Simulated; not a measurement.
Crystal: TiSeS.

```
CELL_PARAMETERS angstrom
3.48827 0.00000 0.00000
-1.74413 3.02093 0.00000
0.00000 0.00000 6.18189
ATOMIC_POSITIONS crystal
Se 0.66667 0.33333 0.24321
Ti 0.33333 0.66667 0.98598
S 0.00000 0.00000 0.77081
```

The cell comes from a database or a generator and needn't be the stable form of this composition.

Base run:

* Program: an electronic-structure code
* Functional: r2SCAN
* Potentials or basis: all-electron LAPW, scalar-relativistic
* Cutoff: 245 eV (chosen from the basis error)
* Basis error allowed: 0.002 eV/atom
* k mesh: 9 × 9 × 5
* Occupations: fermi-dirac, width 0.05 eV
* Spin: no spin polarisation

Its results: pressure 0.0 GPa; largest force 0.020 eV/Å.

Problem. The run is repeated on the same cell with these changes: functional from r2SCAN to PBEsol. What comes out?

Solution. Pressure -2.8 GPa; largest force 0.153 eV/Å.

Caveats: this functional lacks dispersion, which binds the layers, so the pressure and a relaxed spacing across them are unreliable (some runs).

Wall time of the runs with 3 atoms in the input: PBEsol band structure, 19 s; r2SCAN band structure, 24 s. They ran on 2 threads of Arm Neoverse V1. Each time covers all that its run computed. The hosts were shared, and the program was a development build.
